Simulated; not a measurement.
**TaAl3 under changes of volume**

One of the cells (15.751 Å³/atom); the others are scaled copies at fixed shape and fractional positions:

```
Ta Al
1.0
    -1.92060    1.92060    4.27010
     1.92060   -1.92060    4.27010
     1.92060    1.92060   -4.27010
Ta Al
1 3
Direct
  0.50000 0.50000 0.00000
  0.25000 0.75000 0.50000
  0.75000 0.25000 0.50000
  0.00000 0.00000 0.00000
```

- Program: an electronic-structure code
- Functional: LDA
- Potentials or basis: all-electron LAPW, scalar-relativistic
- Cutoff: 206 eV (chosen from the basis error)
- Basis error allowed: 0.002 eV/atom
- k mesh: 10 × 10 × 10
- Occupations: fermi-dirac, width 0.05 eV
- Spin: no spin polarisation

| volume (Å³/atom) | energy over the lowest point (meV/atom) | pressure (GPa) |
| --- | --- | --- |
| 14.806 | ? | ? |
| 15.121 | 0.00 | 0.6 |
| 15.436 | 1.72 | -2.3 |
| 15.751 | 8.84 | -4.9 |
| 16.066 | 20.82 | -7.2 |
| 16.381 | 37.18 | -9.3 |
| 16.696 | 57.47 | -11.2 |

What does the run at 14.806 Å³/atom give?

Energy over the lowest point 4.27 meV/atom; pressure 3.8 GPa.

Worked out: A Birch-Murnaghan fit of order 3 (a polynomial in V^(-2/3)) to the other rows has its minimum at 15.18 Å³/atom with B0 = V·E''(V) = 144 GPa and B' = 4.1 at fixed shape and positions, which overstates the stiffness. It gives 4.29 meV/atom at 14.806 Å³/atom, against the run's 4.27, and -dE/dV = 3.8 GPa, against 3.8.

Energies are extrapolated to zero smearing.

Timing: 7 timed runs behind this (LDA single point; inputs of 4 atoms) took 22 to 25 s of wall time each (median 23 s), on 2 threads of Arm Neoverse V2. Launch command: `dft run input.yaml --threads 2 --pin off --max-ram 8192MiB --backend cpu --events-out ev --progress --plain --runs-dir out`. The hosts were shared with other jobs. The program was a development build.
